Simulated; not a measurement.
**PI2: a single-point run**

Wanted: a converged single-point run for PI2, and a check of what comes out. The structure is shown as the input types it.

Program: an electronic-structure code. Level of theory: density functional or hybrid calculation with the settings of its input, plane waves (as first typed). These are calculated values, not measurements.

1 further run of the same task is left out (it didn't finish).

## Step 1: The structure to begin with

The structure is triclinic, space group P-1 (No. 2). Conventional cell: a = 4.454 Å, b = 7.063 Å, c = 7.369 Å, α = 80.76°, β = 74.14°, γ = 81.88°. Around P (site symmetry 1) lie 1 P at 2.24 Å and 2 I at 2.48 to 2.49 Å. Around I (site symmetry 1) lie 1 P at 2.49 Å. I (site symmetry 1) has 1 P at 2.48 Å as nearest neighbours.

As a file:

```xyz
6
Lattice="4.4541 -0.0479 0.0194 1.0727 6.9808 0.0123 1.9931 0.8786 7.0402" Properties=species:S:1:pos:R:3 pbc="T T T"
P     4.7628    1.7990    6.7888
P     2.7571    6.0125    0.2831
I     3.5166    2.1502    4.6675
I     4.0033    5.6613    2.4044
I     1.5262    2.3157    1.3824
I     5.9937    5.4958    5.6895
```

## Step 2: The run

Contents of input.yaml:

```yaml
crystal:
  lattice:
    - [4.4541464274, -0.0478671189, 0.0193525198]
    - [1.0726565122, 6.9807837184, 0.0122985114]
    - [1.9930735654, 0.8786067957, 7.0402179947]
  atoms:
    - { symbol: P, position: [0.6047663951, 0.1407311478, 0.962376007] }
    - { symbol: P, position: [0.3952336049, 0.8592688522, 0.037623993] }
    - { symbol: I, position: [0.438706857, 0.2277877303, 0.6613683828] }
    - { symbol: I, position: [0.561293143, 0.7722122697, 0.3386316172] }
    - { symbol: I, position: [0.1809848978, 0.308382279, 0.1953170059] }
    - { symbol: I, position: [0.8190151022, 0.691617721, 0.8046829941] }
kpoints:
  mp_grid: { grid: [4, 4, 4] }
hamiltonian:
  xc: r2scan
scf:
  occupations: { method: fixed }
  n_extra_bands: 5
  max_iter: 98
output:
  forces: true
  stress: true
  eigenvalues: true
basis:
  ecutwfc: 40
```

On the command line:

```console
> dft run input.yaml --threads 4 --pin off --max-ram 4608MiB --backend cpu --events-out ev --progress --plain --runs-dir out
```

**Question.** How will this run end, and is anything wrong with its input?

This run ends as converged, with warnings (band overlap at count, cutoff below recommended, metallic iterate). It gives a pressure of -89 GPa, which is large.

In the input, basis.ecutwfc is 40. The basis cutoff is far too low: the plane waves can't represent the orbitals near the cores. The potentials' recommended cutoff is 500 eV.

Run again and compare: delete basis.ecutwfc (the default then holds).

Of two timed runs behind this (inputs of 6 atoms), the shorter took 1.1 s of wall time and the longer 19 s, on 4 threads of Intel Xeon at 2.7 GHz. Among them: r2SCAN single point, 19 s. The hosts were shared with other jobs. The program was a development build.
